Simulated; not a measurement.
The system is BaTiO3.

```
Ba Ti O
1.0
     2.82737    1.63238    2.31839
    -2.82737    1.63238    2.31839
     0.00000   -3.26476    2.31839
Ba Ti O
1 1 3
Direct
  0.00000 0.00000 0.00000
  0.48450 0.48450 0.48450
  0.50860 0.01750 0.50860
  0.01750 0.50860 0.50860
  0.50860 0.50860 0.01750
```

Base run:

| Quantity | Value |
| --- | --- |
| Program | unnamed code |
| Functional | PBE |
| Potentials or basis | all-electron LAPW, scalar-relativistic |
| Cutoff | 408 eV (chosen from the basis error) |
| Basis error allowed | 0.002 eV/atom |
| k mesh | 7 × 7 × 7 |
| Occupations | fermi-dirac, width 0.05 eV |
| Spin | no spin polarisation |

Its results: band gap on the k mesh 2.49 eV, indirect (least direct gap 2.79 eV); pressure 5.0 GPa; largest force 0.136 eV/Å.

After a change of settings the same cell gave: band gap on the k mesh 2.41 eV, indirect (least direct gap 2.70 eV); pressure -5.9 GPa; largest force 0.162 eV/Å. Which change was it?
A. functional from PBE to r2SCAN
B. functional from PBE to PBEsol
C. functional from PBE to LDA

C.

LDA binds more tightly than PBE, so the same cell stands under less pressure.

Caveats: spin-orbit coupling is left out, which moves the levels of the heavy elements.

Wall times with 5 atoms in the input: PBE band structure, 38 s; LDA band structure, 40 s; PBEsol band structure, 40 s; r2SCAN band structure, 41 s. They ran on 4 threads of Arm Neoverse V1. This isn't a like-for-like benchmark. The hosts were shared, and the program was a development build.
